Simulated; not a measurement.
## TePd: the effect of functional

Crystal: TePd.

```
Te Pd
1.0
     4.15210    0.00000    0.00000
    -2.07605    3.59582    0.00000
     0.00000    0.00000    5.67190
Te Pd
2 2
Direct
  0.66667 0.33333 0.75000
  0.33333 0.66667 0.25000
  0.00000 0.00000 0.50000
  0.00000 0.00000 0.00000
```

Alike in all runs:

```yaml
Program: an electronic-structure code
Task: band structure
Potentials_or_basis: all-electron LAPW, scalar-relativistic
Cutoff: 237 eV (chosen from the basis error)
Basis_error_allowed: 0.002 eV/atom
k_mesh: 7 × 7 × 5
Occupations: fermi-dirac, width 0.05 eV
Spin: no spin polarisation
```

| functional | pressure (GPa) |
| --- | --- |
| PBEsol | ? |
| LDA | -3.4 |
| r2SCAN | 3.0 |

Q: What does the run with functional PBEsol give?

A: Pressure -0.7 GPa.

Timing: 3 timed runs behind this (inputs of 4 atoms) took 28 to 31 s of wall time each, on 2 threads of Arm Neoverse V1. The hosts were shared with other jobs. The program was a development build.
